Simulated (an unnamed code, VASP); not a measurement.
# InAs in two plane-wave programs, part 2 of 2

Wanted: the spread between two codes on one cell, functional and k mesh. The cell is taken from a series of runs on this material, whose earlier steps may have relaxed, scaled, displaced or heated it; both programs get it as it stands.

VASP 6.6.1 and the unnamed code.

So far: The structure; the unnamed code: zone-centre phonons, PBEsol.

### 3. VASP: zone-centre phonons, PBEsol

Level of this step: PBEsol; plane waves and PAW (As, In_d) (VASP).

The same cell, functional, mesh and smearing now go to VASP, with its own data sets.

Lines of VASP's logs that name or quote its potential files are left out.

INCAR

```
SYSTEM = InAs
PREC = Accurate
ENCUT = 500
EDIFF = 1E-08
NELM = 120
ISMEAR = 1
SIGMA = 0.2
LREAL = .FALSE.
ALGO = Normal
GGA = PS
NBANDS = 15
LORBIT = 11
LWAVE = .FALSE.
LCHARG = .FALSE.
ISIF = 2
IBRION = 8
LASPH = .TRUE.
GGA_COMPAT = .FALSE.
EFERMI = MIDGAP
KPAR = 2
```

POSCAR

```
InAs
1.0
    0.0000000000      3.1044105116      2.9740709908
    3.1044105116      0.0000000000      2.9740709908
    3.1044105116      3.1044105116      0.0000000000
As In
1 1
Direct
    0.7500000000      0.7500000000      0.7500000000
    0.0000000000      0.0000000000      0.0000000000
```

KPOINTS

```
Automatic mesh
0
Gamma
12 12 12
0 0 0
```

PAW data sets: As and In_d (PBE family, release 64).

The run is started by

```
$ mpirun -np 2 vasp_std
```

Numbers of over 12 decimals in the logs are rounded to 6 here.

What it wrote:

```text
[banner, memory and clock lines left out]
running    2 mpi-ranks, on    1 nodes
 distrk:  each k-point on    1 cores,    2 groups
 distr:  one band on    1 cores,    1 groups

 POSCAR found type information on POSCAR AsIn
 POSCAR found :  2 types and       2 ions
|                                                                             |
|               ----> ADVICE to this user running VASP <----                  |
|                                                                             |
|     You enforced a specific xc type in the INCAR file but a different       |
|     [... a line on the potential file left out ...]
|     I HOPE YOU KNOW WHAT YOU ARE DOING!                                     |
|                                                                             |

 LDA part: xc-table for (Slater+PW92), standard interpolation
 POSCAR, INCAR and KPOINTS ok, starting setup
 FFT: planning ... GRIDC
 FFT: planning ... GRID_SOFT
 FFT: planning ... GRID
 WAVECAR not read
 entering main loop
       N       E                     dE             d eps       ncg     rms          rms(c)
DAV:   1     0.111253334980E+03    0.11125E+03   -0.81439E+03  4926   0.124E+03
DAV:   2    -0.111379124027E+01   -0.11237E+03   -0.10820E+03  5303   0.297E+02
DAV:   3    -0.856745966906E+01   -0.74537E+01   -0.74138E+01  6304   0.778E+01
DAV:   4    -0.875826889511E+01   -0.19081E+00   -0.19075E+00  6097   0.140E+01
DAV:   5    -0.876671615350E+01   -0.84473E-02   -0.84471E-02  7366   0.250E+00    0.418E+00
DAV:   6    -0.851145095978E+01    0.25527E+00   -0.39962E-01  7732   0.116E+01    0.229E+00
DAV:   7    -0.848246936653E+01    0.28982E-01   -0.10390E-01  6780   0.324E+00    0.673E-01
DAV:   8    -0.848095780504E+01    0.15116E-02   -0.11889E-02  6444   0.131E+00    0.177E-01
DAV:   9    -0.848120964371E+01   -0.25184E-03   -0.86022E-04  6166   0.286E-01    0.102E-01
DAV:  10    -0.848127301778E+01   -0.63374E-04   -0.11415E-04  7676   0.147E-01    0.621E-02
DAV:  11    -0.848129174571E+01   -0.18728E-04   -0.53662E-05  5765   0.100E-01    0.468E-02
DAV:  12    -0.848129194854E+01   -0.20283E-06   -0.53027E-06  5521   0.241E-02    0.849E-03
DAV:  13    -0.848129206003E+01   -0.11150E-06   -0.11057E-06  6612   0.607E-03    0.386E-03
DAV:  14    -0.848129203276E+01    0.27277E-07   -0.61272E-08  5982   0.243E-03    0.140E-03
DAV:  15    -0.848129208140E+01   -0.48638E-07   -0.25311E-09  4580   0.745E-04    0.479E-04
DAV:  16    -0.848129209171E+01   -0.10311E-07   -0.19220E-09  3572   0.421E-04    0.937E-05
DAV:  17    -0.848129209393E+01   -0.22203E-08   -0.10848E-09  3040   0.233E-04
   1 F= -.84812921E+01 E0= -.84814587E+01  d E =0.499784E-03
 Linear response reoptimize wavefunctions to high precision
DAV:   1    -0.848129209501E+01   -0.10823E-08   -0.17243E-10  3929   0.162E-04
DAV:   2    -0.848129209502E+01   -0.12051E-10   -0.51048E-11  2949   0.704E-05
 Linear response DOF=           4
 Linear response progress:
  Degree of freedom:   1/  4
       N       E                     dE             d eps       ncg     rms          rms(c)
RMM:   1    -0.468166922746E-01   -0.46817E-01    0.64878E-02 29362   0.150E+00
RMM:   2    -0.443725255804E-01    0.24442E-02    0.15716E-03 22350   0.554E-01    0.105E-01
RMM:   3    -0.450662260393E-01   -0.69370E-03   -0.17854E-03 26458   0.233E-01    0.457E-02
RMM:   4    -0.452701108577E-01   -0.20388E-03   -0.14099E-04 26791   0.780E-02    0.113E-02
RMM:   5    -0.453095593362E-01   -0.39448E-04   -0.16639E-05 27657   0.309E-02    0.527E-03
RMM:   6    -0.452951430773E-01    0.14416E-04   -0.20039E-06 26725   0.860E-03    0.154E-03
RMM:   7    -0.452931925427E-01    0.19505E-05   -0.16173E-07 29130   0.253E-03    0.976E-04
RMM:   8    -0.452940307246E-01   -0.83818E-06   -0.59532E-08 26913   0.112E-03    0.475E-04
RMM:   9    -0.452946599841E-01   -0.62926E-06   -0.18204E-08 27575   0.389E-04    0.826E-05
RMM:  10    -0.452946993689E-01   -0.39385E-07    0.25306E-08 30086   0.156E-04    0.581E-05
RMM:  11    -0.452946997166E-01   -0.34769E-09   -0.48716E-08 28396   0.580E-05    0.113E-05
 first order change of Fermi-energy   0.18512E-03
 force on displaced ion       1 direction 1 :  -6.965   0.000   0.000
 Linear response progress:
  Degree of freedom:   2/  4
       N       E                     dE             d eps       ncg     rms          rms(c)
RMM:   1    -0.463526107489E-01   -0.46353E-01    0.65292E-02 17110   0.147E+00
RMM:   2    -0.443092591854E-01    0.20434E-02    0.11720E-03 13266   0.538E-01    0.990E-02
RMM:   3    -0.449227190856E-01   -0.61346E-03   -0.17050E-03 15462   0.221E-01    0.439E-02
RMM:   4    -0.451056750676E-01   -0.18296E-03   -0.12811E-04 15620   0.745E-02    0.109E-02
RMM:   5    -0.451466091358E-01   -0.40934E-04   -0.15936E-05 15936   0.305E-02    0.458E-03
RMM:   6    -0.451345681873E-01    0.12041E-04   -0.18210E-06 15620   0.816E-03    0.145E-03
RMM:   7    -0.451315596687E-01    0.30085E-05   -0.15981E-07 16921   0.244E-03    0.815E-04
RMM:   8    -0.451323375954E-01   -0.77793E-06   -0.60163E-08 15537   0.105E-03    0.355E-04
RMM:   9    -0.451328932626E-01   -0.55567E-06    0.44371E-09 16389   0.333E-04    0.872E-05
RMM:  10    -0.451329552722E-01   -0.62010E-07    0.26692E-08 17500   0.133E-04    0.438E-05
RMM:  11    -0.451329510750E-01    0.41972E-08   -0.43459E-08 16570   0.501E-05    0.959E-06
 first order change of Fermi-energy   0.97398E-03
 force on displaced ion       1 direction 3 :  -0.000  -0.000  -6.843
 Linear response progress:
  Degree of freedom:   3/  4
       N       E                     dE             d eps       ncg     rms          rms(c)
RMM:   1    -0.233662523413E+00   -0.23366E+00   -0.10460E-01 19302   0.481E+00
RMM:   2    -0.236117323774E+00   -0.24548E-02   -0.12856E-02 24290   0.101E+00    0.770E-02
RMM:   3    -0.236020222620E+00    0.97101E-04   -0.14959E-03 26376   0.313E-01    0.379E-02
RMM:   4    -0.235805084332E+00    0.21514E-03   -0.14164E-04 27197   0.106E-01    0.210E-02
RMM:   5    -0.235742619979E+00    0.62464E-04   -0.24253E-05 28090   0.391E-02    0.741E-03
RMM:   6    -0.235736848198E+00    0.57718E-05   -0.29146E-06 28042   0.134E-02    0.187E-03
RMM:   7    -0.235747634913E+00   -0.10787E-04   -0.24551E-07 29015   0.397E-03    0.799E-04
RMM:   8    -0.235746983751E+00    0.65116E-06   -0.46207E-08 28357   0.169E-03    0.373E-04
RMM:   9    -0.235746858010E+00    0.12574E-06    0.38737E-07 29448   0.735E-04    0.736E-05
RMM:  10    -0.235746873514E+00   -0.15505E-07    0.17810E-07 30475   0.314E-04    0.354E-05
RMM:  11    -0.235746921543E+00   -0.48029E-07    0.24724E-07 30561   0.148E-04    0.213E-05
RMM:  12    -0.235746945201E+00   -0.23658E-07    0.18613E-07 29443   0.815E-05    0.868E-06
RMM:  13    -0.235746988565E+00   -0.43364E-07    0.69762E-08 28074   0.512E-05    0.111E-05
RMM:  14    -0.235746987181E+00    0.13846E-08    0.59901E-08 30153   0.312E-05    0.111E-05
 first order change of Fermi-energy  -0.36276E-04
 force on displaced ion       2 direction 1 :  -6.981  -0.000   0.000
 Linear response progress:
  Degree of freedom:   4/  4
       N       E                     dE             d eps       ncg     rms          rms(c)
RMM:   1    -0.233385094816E+00   -0.23339E+00   -0.99439E-02 11367   0.484E+00
RMM:   2    -0.235888800693E+00   -0.25037E-02   -0.12191E-02 14194   0.997E-01    0.737E-02
RMM:   3    -0.235783292212E+00    0.10551E-03   -0.14198E-03 15474   0.305E-01    0.359E-02
RMM:   4    -0.235549265240E+00    0.23403E-03   -0.12860E-04 15823   0.100E-01    0.195E-02
RMM:   5    -0.235475055371E+00    0.74210E-04   -0.22135E-05 16391   0.375E-02    0.720E-03
RMM:   6    -0.235466113292E+00    0.89421E-05   -0.28100E-06 16311   0.123E-02    0.180E-03
RMM:   7    -0.235477138894E+00   -0.11026E-04   -0.34819E-07 16845   0.360E-03    0.781E-04
RMM:   8    -0.235476931627E+00    0.20727E-06   -0.65395E-08 16652   0.149E-03    0.514E-04
RMM:   9    -0.235477233833E+00   -0.30221E-06   -0.67077E-09 16752   0.618E-04    0.665E-05
RMM:  10    -0.235476946409E+00    0.28742E-06    0.10235E-07 17717   0.250E-04    0.446E-05
RMM:  11    -0.235476879396E+00    0.67013E-07    0.13650E-07 17699   0.119E-04    0.251E-05
RMM:  12    -0.235476867689E+00    0.11706E-07    0.71653E-08 17554   0.628E-05    0.892E-06
RMM:  13    -0.235476886552E+00   -0.18863E-07    0.33364E-08 17144   0.388E-05    0.241E-06
RMM:  14    -0.235476884133E+00    0.24189E-08    0.19508E-08 16088   0.250E-05    0.113E-06
 first order change of Fermi-energy  -0.50037E-04
 force on displaced ion       2 direction 3 :   0.000   0.000  -6.862
 Linear response finished
```

Parts of OUTCAR (step 3):

```text
ion  position               nearest neighbor table
   1  0.750  0.750  0.750-   2 2.65   2 2.65   2 2.65   2 2.65
   2  0.000  0.000  0.000-   1 2.65   1 2.65   1 2.65   1 2.65

  LATTYP: Found a body centered tetragonal cell.
 ALAT       =     4.3902994487
 C/A-ratio  =     1.3548374208

 Subroutine GETGRP returns: Found  8 space group operations
 (whereof  8 operations were pure point group operations)

The static configuration has the point symmetry D_2d.

 Found    163 irreducible k-points:

   k-points           NKPTS =    163   k-points in BZ     NKDIM =    163   number of bands    NBANDS=     15

   dimension x,y,z NGX =    32 NGY =   32 NGZ =   32
   dimension x,y,z NGXF=    64 NGYF=   64 NGZF=   64

   ENCUT  =  500.0 eV  36.75 Ry    6.06 a.u.   7.84  7.84  8.00*2*pi/ulx,y,z

   NELECT =      18.0000    total number of electrons

 k-points in reciprocal lattice and weights: Automatic mesh
   0.00000000  0.00000000  0.00000000       0.001
   0.08333333 -0.00000000  0.00000000       0.005
   0.16666667 -0.00000000  0.00000000       0.005
   0.25000000  0.00000000  0.00000000       0.005
   0.33333333 -0.00000000  0.00000000       0.005
   0.41666667  0.00000000  0.00000000       0.005
   0.50000000  0.00000000  0.00000000       0.002
   0.08333333  0.08333333  0.00000000       0.001
   0.16666667  0.08333333  0.00000000       0.005
[...]
-0.33333333  0.16666667  0.50000000       0.002
  -0.25000000  0.25000000  0.50000000       0.001

 average (electrostatic) potential at core
       1 -49.8329       2 -96.7450

  Total       -0.4615495     -0.4615495      0.0244882      0.0000000     -0.0000000      0.0000000
  in kB      -12.8999867    -12.8999867      0.6844292      0.0000000     -0.0000000      0.0000000
  external PRESSURE =      -8.3718481 kB  Pullay stress =       0.0000000 kB

  energy-cutoff  :      500.00
  volume of cell :       57.32
      direct lattice vectors                 reciprocal lattice vectors
     0.000000000  3.104410512  2.974070991    -0.161061173  0.161061173  0.168119726
     3.104410512  0.000000000  2.974070991     0.161061173 -0.161061173  0.168119726
     3.104410512  3.104410512  0.000000000     0.161061173  0.161061173 -0.168119726

 POSITION                                       TOTAL-FORCE (eV/Angst)
 -----------------------------------------------------------------------------------
      4.65662      4.65662      4.46111         0.000000      0.000000     -0.000000
      0.00000      0.00000      0.00000        -0.000000     -0.000000      0.000000
 -----------------------------------------------------------------------------------
    total drift:                               -0.000000     -0.000000     -0.000000

 Eigenvectors and eigenvalues of the dynamical matrix
 ----------------------------------------------------

   1 f  =    6.130136 THz    38.516782 2PiTHz  204.479336 cm-1    25.352195 meV
             X         Y         Z           dx          dy          dz
      4.656616  4.656616  4.461106     0.777562    0.000000    0.000000
      0.000000  0.000000  0.000000    -0.628807    0.000000    0.000000

   2 f  =    6.130136 THz    38.516782 2PiTHz  204.479336 cm-1    25.352195 meV
             X         Y         Z           dx          dy          dz
      4.656616  4.656616  4.461106     0.000000    0.777562    0.000000
      0.000000  0.000000  0.000000     0.000000   -0.628807    0.000000

   3 f  =    6.076986 THz    38.182829 2PiTHz  202.706435 cm-1    25.132384 meV
             X         Y         Z           dx          dy          dz
      4.656616  4.656616  4.461106     0.000000    0.000000    0.777481
      0.000000  0.000000  0.000000     0.000000    0.000000   -0.628906

   4 f/i=    0.003356 THz     0.021087 2PiTHz    0.111947 cm-1     0.013880 meV
             X         Y         Z           dx          dy          dz
      4.656616  4.656616  4.461106    -0.237381   -0.582279    0.000000
      0.000000  0.000000  0.000000    -0.293537   -0.720027    0.000000

   5 f/i=    0.003356 THz     0.021087 2PiTHz    0.111947 cm-1     0.013880 meV
             X         Y         Z           dx          dy          dz
      4.656616  4.656616  4.461106    -0.582279    0.237381    0.000000
      0.000000  0.000000  0.000000    -0.720027    0.293537    0.000000

   6 f/i=    0.004104 THz     0.025784 2PiTHz    0.136884 cm-1     0.016971 meV
             X         Y         Z           dx          dy          dz
      4.656616  4.656616  4.461106     0.000000    0.000000   -0.628906
      0.000000  0.000000  0.000000     0.000000    0.000000   -0.777481

 ELASTIC MODULI CONTR FROM IONIC RELAXATION (kBar)
 Direction    XX          YY          ZZ          XY          YZ          ZX
 --------------------------------------------------------------------------------
 XX           0.0000      0.0000      0.0000      0.0000      0.0000      0.0000
 YY           0.0000      0.0000      0.0000      0.0000      0.0000      0.0000
 ZZ           0.0000      0.0000      0.0000      0.0000      0.0000      0.0000
 XY           0.0000      0.0000      0.0000   -179.0649     -0.0000     -0.0000
 YZ           0.0000      0.0000      0.0000     -0.0000   -187.3699      0.0000
 ZX           0.0000      0.0000      0.0000     -0.0000      0.0000   -167.9355
 --------------------------------------------------------------------------------
```

Methfessel-Paxton smearing is not meant for a cell with a gap.

### 4. Side by side

Known differences besides the potentials themselves: the data sets hold 28 valence electrons in the unnamed code (on its PAW soft_1 files) and 18 in VASP; the cutoff is 420 eV in the unnamed code and 500 eV in VASP; the unnamed code makes its cores anew for this functional, VASP keeps those of its PBE data sets. Total energies have different zeros and are not compared.

Both answers:

```tsv
quantity	unnamed code	VASP	difference
optical mode 1 (cm⁻¹)	202.1	202.7	-0.28 %
optical mode 2 to 3 (cm⁻¹)	203.9	204.5	-0.26 %
```

Modes are paired by rising frequency, not by their patterns, so a pair may set unlike modes beside each other; they are those without the splitting of longitudinal modes.

### 5. Outcome

```json
{
  "r.m.s. difference of the optical zone-centre modes, each program's sorted by frequency (zone-centre phonons, PBEsol)": "0.55 cm⁻¹"
}
```

What this shows: The r.m.s. difference of the optical zone-centre modes, each program's sorted by frequency is 0.55 cm⁻¹ (zone-centre phonons, PBEsol). The data sets hold unlike numbers of valence electrons (28 in the unnamed code and 18 in VASP), so part of the differences may come from the potentials. How closely two codes agree says nothing of how well the functional describes the real material.

[Lines on the potential files, build, host, timing and source positions are cut from VASP's logs without a mark.]

[Logs are printed without paths, hosts, clocks, repeated set-up lines and the standing remarks that a program may print on its own settings, such as how far it seeks lower states.]

[Hosts, paths, dates, database ids (printed as entryN), source tags and the programs' standing remarks are cut or masked in the printed files.]

[VASP runs that did not converge can be left out without a line of their own.]
